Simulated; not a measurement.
ZrO₂: a film clamped to a substrate

All numbers below come from DFT r2SCAN, scalar-relativistic, plane waves, PAW. Cutoff 500 eV, Γ-centred 6×6×8 k-points, Gaussian smearing of 0.05 eV. No spin polarisation. Energies are free energies at this smearing, counted from the undisturbed cell; pressure is positive in compression.

Zero of the scan (relaxed at this level; this rutile-type form isn't the usual structure):

```xyz
6
Lattice="4.8677 0.0000 0.0000 0.0000 4.8677 0.0000 0.0000 0.0000 3.2570" Properties=species:S:1:pos:R:3 pbc="T T T"
Zr    0.0000    0.0000    0.0000
Zr    2.4338    2.4338    1.6285
O     3.3793    1.4883    0.0000
O     0.9455    0.9455    1.6285
O     3.9221    3.9221    1.6285
O     1.4883    3.3793    0.0000
```

The cell (6 atoms, V0 = 77.17 Å³) is strained by p along both x and y and by q along z, fractional coordinates fixed. τp = (1/V0) ∂E/∂p = (σxx + σyy)(1 + p)(1 + q) and τq = (1/V0) ∂E/∂q = σzz(1 + p)², with tension positive.

```
     p q  ΔE (meV/atom)  τp (GPa)  τq (GPa)
 0.000   0.000           0.00     -0.04     -0.03
-0.025   0.000          23.89    -24.55     -8.19
 0.025   0.000          20.91     20.23      7.09
 0.000  -0.025          13.10     -8.06    -13.42
 0.000   0.025          11.51      7.24     11.15
```

Q: Get the second derivatives of the energy density.

A: Central differences give A = ∂τp/∂p = 896 GPa (C11 + C22 + 2 C12), C = ∂τq/∂q = 492 GPa (C33) and the cross term B = ∂τq/∂p = 306 GPa (C13 + C23); ∂τp/∂q = 306 GPa must equal B, and any difference shows higher-order terms. The ions are clamped.

Q: A film of this crystal grows with z along the normal on a substrate that imposes p. How does its thickness respond, and what does the misfit cost?

A: Count p and q from the stress-free cell. A free surface needs τq = 0, so q = −(B/C) p = -0.62 p. The energy density left is (A − B²/C) p²/2 = M p², with the biaxial modulus M = 353 GPa; a misfit of 1 % costs 2.83 meV/atom, against 3.60 meV/atom if the thickness were held.

At p = 0.050 the energies along q are 75.2 (q = -0.050), 63.9 (q = -0.025), 78.9 (q = 0.000), 115.7 (q = 0.025), 170.7 (q = 0.050) meV/atom.

Q: Does the linear rule hold at this misfit?

A: A parabola through the lowest point and its neighbours has its minimum at q = -0.027, 63.9 meV/atom. With the stress left in the starting cell, τp0 and τq0, linear elasticity gives q = −(τq0 + Bp)/C = -0.031 and E = V0(τp0 p + τq0 q + Ap²/2 + Bpq + Cq²/2)/N = 70.7 meV/atom. The two agree within a tenth in energy.

Forces appear on the atoms along this scan, and letting them relax would lower the energy and soften the response.

Thinning under in-plane tension relieves part of the misfit energy, lowering the cost at 1 % from 3.60 to 2.83 meV/atom. The contraction is far too small to conserve volume, as expected for a stiff ionic-covalent oxide in which neither the Zr–O bond lengths nor the angles between them adjust freely.

The scan is also visibly anharmonic: along both p and q, compression costs more than equal extension, because short-range repulsion between the ion shells steepens as bonds shorten, while the restoring force weakens as they stretch. The same softening explains the result at p = 0.050, where linear elasticity overestimates both the energy (70.7 against 63.9 meV/atom) and the thinning (q = -0.031 against -0.027). The linear rule is therefore a fair estimate of the energy there, but a poorer one of the thickness. For a compressive misfit of the same size the error in energy would probably change sign, so the tensile test doesn't validate the rule for both kinds of substrate.

Run times: 25 of the runs behind this (r2SCAN single point; inputs of 6 atoms) took 5.8 to 9.9 s of wall time each (median 6.9 s), on 2 threads of Arm Neoverse V2 or Intel Xeon Platinum 8488C (Sapphire Rapids). Launch command: `dft run input.yaml --threads 2 --pin off --max-ram 5120MiB --backend cpu --events-out ev --progress --plain --runs-dir out`. The hosts were shared with other jobs. The program was a development build.
